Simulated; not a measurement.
## Relaxing LaB2C2

**What was measured.** A cell as deposited of tetragonal LaB2C2 (space group P4/mbm), temperature not stated, from the Crystallography Open Database (2001), has a, c = 5.402, 3.959 Å and 11.55 Å³/atom.

Level of theory: DFT, PBE, scalar-relativistic, no spin polarisation; plane waves to 420 eV with PAW datasets, 6×6×6 k-mesh, Gaussian smearing of 0.05 eV; PAW files: the program's generated set soft_2.

The chain of runs began from a cell as deposited in COD, expanded in volume.

The first cell, 1 % over the database's volume:

```
La B C
1.0
     5.41995    0.00000    0.00000
     0.00000    5.41995    0.00000
     0.00000    0.00000    3.97185
La B C
2 4 4
Direct
  0.00000 0.00000 0.00000
  0.50000 0.50000 0.00000
  0.36130 0.86130 0.50000
  0.13870 0.36130 0.50000
  0.63870 0.13870 0.50000
  0.86130 0.63870 0.50000
  0.16010 0.66010 0.50000
  0.33990 0.16010 0.50000
  0.83990 0.33990 0.50000
  0.66010 0.83990 0.50000
```

The steps in volume:

```tsv
run	level	k-mesh	kind	V (Å³/atom)	P (GPa)	E − E(final) (meV/atom)	gap on the mesh (eV)
1	PBE	6×6×6	cell and atoms relaxed	11.64	0.0	0.0	metal
```

The final structure (symmetry read at 0.01 Å). Symmetry: P4/mbm, No. 127, tetragonal system. The conventional cell has a = 5.399 Å, b = 5.399 Å, c = 3.992 Å, α = 90.00°, β = 90.00°, γ = 90.00°. Around La (site symmetry 4/m) lie 8 C at 2.84 Å and 8 B at 2.89 Å. Around B (site symmetry m2m) lie 3 C at 1.54 to 1.62 Å. C (site symmetry m2m) has 3 B at 1.54 to 1.62 Å as nearest neighbours. (Neighbours are counted to 15 % beyond the shortest distance.)

- At the final geometry the gap, band path included, is zero (metallic).
- The equation of state gives B0 = 148 GPa and B0′ = 4.1.
- Against the elements' standard states, run alike and uncorrected, the formation energy is -0.44 eV/atom.
- The runs in the table took roughly 2.7 core-minutes.

**Against experiment.** PBE gives 5.399, 3.992 Å and 11.64 Å³/atom, +0.7 % in volume (+0.2 % in length) from the database's cell. The axes miss by −0.1 %, +0.8 %, so errors cancel in the volume. PBE usually overestimates volumes by a few per cent.

For elements this heavy, spin–orbit coupling would shift levels and gaps; it isn't included here.

Hardware used for the timed run behind this: 4 threads of Arm Neoverse N1. The host was shared with other jobs. The program was a development build.
